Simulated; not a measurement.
Relaxed (001) slab cut from SnS2 (space group P6_3mc (No. 186)); the slab's formula is SnS2, its outer planes S (top) and S (bottom):

```xyz
9
Lattice="3.6685 0.0000 0.0000 -1.8343 3.1770 0.0000 0.0000 0.0000 29.6106" Properties=species:S:1:pos:R:3 pbc="T T T"
S     0.0000    0.0000    7.4849
Sn    1.8343    1.0590    8.9674
S     0.0000    2.1180   10.4472
S     0.0000    0.0000   13.3261
Sn    0.0000    2.1180   14.8062
S     1.8343    1.0590   16.2841
S     0.0000    0.0000   19.1647
Sn    1.8343    1.0590   20.6451
S     0.0000    2.1180   22.1261
```

All numbers below come from DFT PBE+D3(BJ), scalar-relativistic, plane waves, PAW. Cutoff 420 eV; k points 9×9×1 on the computed 9-atom cell (Γ-centred); Gaussian smearing, width 0.05 eV; no spin polarisation. The cell repeats along c with a dipole correction in the vacuum.

The potential is the smooth part; its values at the atoms depend on the PAW datasets.

Q: How does the plane-averaged electrostatic potential energy of an electron run along c, counted from the top of the valence band?

A: z (Å), V (eV) and a bar:
```
     2.66       6.70 ##############################
     2.96       6.70 ##############################
     3.26       6.70 ##############################
     3.55       6.70 ##############################
     3.85       6.70 ##############################
     4.15       6.70 ##############################
     4.44       6.70 ##############################
     4.74       6.69 ##############################
     5.03       6.68 ##############################
     5.33       6.65 ##############################
     5.63       6.58 ##############################
     5.92       6.40 #############################
     6.22       5.94 ############################
     6.51       4.79 #########################
     6.81       1.81 #################
     7.11      -2.10 #######
     7.40      -4.00 ##
     7.70      -4.74
     7.99      -4.69
     8.29      -4.16 ##
     8.59      -2.76 #####
     8.88      -0.96 ##########
     9.18      -1.58 #########
     9.48      -3.57 ###
     9.77      -4.50 #
    10.07      -4.84
    10.36      -4.55 #
    10.66      -3.43 ####
    10.96      -0.60 ###########
    11.25       3.35 #####################
    11.55       5.26 ##########################
    11.84       5.80 ############################
    12.14       5.51 ###########################
    12.44       4.12 #######################
    12.73       0.57 ##############
    13.03      -2.88 #####
    13.32      -4.35 #
    13.62      -4.87
    13.92      -4.66 #
    14.21      -3.97 ##
    14.51      -2.19 #######
    14.81      -0.86 ##########
    15.10      -2.18 #######
    15.40      -3.97 ##
    15.69      -4.68 #
    15.99      -4.88
    16.29      -4.35 #
    16.58      -2.88 #####
    16.88       0.57 ##############
    17.17       4.11 #######################
    17.47       5.49 ###########################
    17.77       5.78 ############################
    18.06       5.24 ##########################
    18.36       3.34 #####################
    18.65      -0.62 ###########
    18.95      -3.46 ####
    19.25      -4.59 #
    19.54      -4.88
    19.84      -4.53 #
    20.14      -3.62 ###
    20.43      -1.63 ########
    20.73      -0.99 ##########
    21.02      -2.79 #####
    21.32      -4.21 ##
    21.62      -4.74
    21.91      -4.79
    22.21      -4.05 ##
    22.50      -2.15 #######
    22.80       1.76 #################
    23.10       4.75 #########################
    23.39       5.90 ############################
    23.69       6.36 #############################
    23.98       6.54 ##############################
    24.28       6.61 ##############################
    24.58       6.64 ##############################
    24.87       6.65 ##############################
    25.17       6.66 ##############################
    25.47       6.66 ##############################
    25.76       6.66 ##############################
    26.06       6.66 ##############################
    26.35       6.66 ##############################
    26.65       6.66 ##############################
    26.95       6.66 ##############################
```

The vacuum level lies 6.66 eV (top face) and 6.70 eV (bottom face) above the top of the valence band.

The reference crystal is a form of SnS2, which isn't its usual structure.

Cost: 1 run of about 0.48 core-minutes, on Intel Xeon 6975P-C (Granite Rapids) (shared hosts).